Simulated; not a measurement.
# CsAu: a kink in the gap at zero strain

CsAu, Pm-3m, a = 4.373 Å. The structure is a COD entry; whether it is the stable form wasn't checked. The program: PBE, PAW, 420 eV, Γ-centred 6×6×6 mesh on 2 atoms, Gaussian smearing 0.02 eV; no spin polarisation. Series: uniaxial strain along c, with a, b and atoms relaxed; x is the strain in per cent. The gap is sought over the whole zone.

```tsv
x (%)	gap y (eV)
-3.0	?
-2.0	1.049
-1.0	1.068
0.0	1.083
1.0	1.074
2.0	1.062
3.0	1.046
```

**Question.** Is one smooth curve through all rows a fair model? Fit what is, and predict the missing gap.

**Answer.** No: the slope next to zero is 1.5 eV per unit strain under compression and -0.9 under tension. An edge lies in valleys that are equivalent at zero strain; strain shifts them apart, and each sign of strain brings another set to the edge. Lines through each side, zero included: y = 1.084 + 0.01700 x (compression), y = 1.085 − 0.01230 x (tension). At x = -3.0 the first gives 1.033 eV. The run gave 1.027 eV, so the fit is 0.006 eV too high, small in itself but 11 % of the span of the series.

Spin-orbit coupling is left out, which matters for the bands of heavy elements. Semilocal functionals give gaps under the measured ones; changes of the gap mostly carry over better.

Timing: 14 of the runs behind this (inputs of 2 atoms) took 2 to 7.4 s of wall time each (median 6.8 s), on one thread (processor not recorded). Of these: PBE single point, 2 s; PBE cell relaxation (6 runs), 6.3 to 7.4 s each. Each time covers all that its run computed. The program was a development build.
